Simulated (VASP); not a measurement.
HfS:

```xyz
2
Lattice="3.3852 0.0000 0.0000 -1.6926 2.9317 0.0000 0.0000 0.0000 3.4292" Properties=species:S:1:pos:R:3 pbc="T T T"
Hf   -0.0087   -0.0552   -0.0133
S     1.6846    1.1129    1.7268
```

The cell comes from a database or a generator and needn't be the stable form of this composition.

The cell isn't the ideal one: atoms moved at random, drawn with an rms of 0.1 Å.

```yaml
Program: VASP 6.6.1
Task: relaxation of cell and atoms
Functional: PBEsol
Potentials_or_basis: VASP PAW PBE potentials, release 64 (Hf_pv, S)
Cutoff: 600 eV
k_mesh: 9 × 9 × 8
Occupations: tetrahedron
Spin: no spin polarisation
```

At the start: pressure -1.6 GPa; volume 17.02 Å³/atom.

Q: How do energy, volume and symmetry change on relaxing?

A: Over 10 steps the energy falls by 102.6 meV/atom and the volume is 16.60 Å³/atom (-2.5 %); space group P-6m2 (No. 187, to 0.05 Å).

Step by step:
| step | energy change (eV) | largest force (eV/Å) | pressure (GPa) | volume (Å³) |
| --- | --- | --- | --- | --- |
| 1 | 0.0000 | 2.0992 | -1.57 | 34.03 |
| 2 | -0.1111 | 1.3620 | -2.49 | 33.91 |
| 3 | -0.2022 | 0.0886 | -0.90 | 33.36 |
| 4 | -0.2033 | 0.0260 | -0.43 | 33.27 |
| 5 | -0.2044 | 0.0269 | 0.13 | 33.16 |
| 6 | -0.2049 | 0.0192 | 0.41 | 33.11 |
| 7 | -0.2051 | 0.0175 | 0.35 | 33.12 |
| 8 | -0.2052 | 0.0185 | 0.16 | 33.16 |
| 9 | -0.2053 | 0.0103 | 0.02 | 33.18 |
| 10 | -0.2053 | 0.0028 | -0.02 | 33.19 |

Final structure:
```
Hf S
1.0
     3.34865   -0.00003    0.00000
    -1.67435    2.90928   -0.00032
     0.00000   -0.00039    3.40704
Hf S
1 1
Direct
  0.00424 0.01343 0.99987
  0.67120 0.34736 0.49981
```

Caveat: the PAW data sets were made with another functional, which shifts forces and pressure a little.

The PBEsol cell relaxation behind this (2 atoms in its input) took 21 min of wall time on one MPI rank of Intel Xeon Platinum 8375C (Ice Lake). The host was shared, so the time is rough.
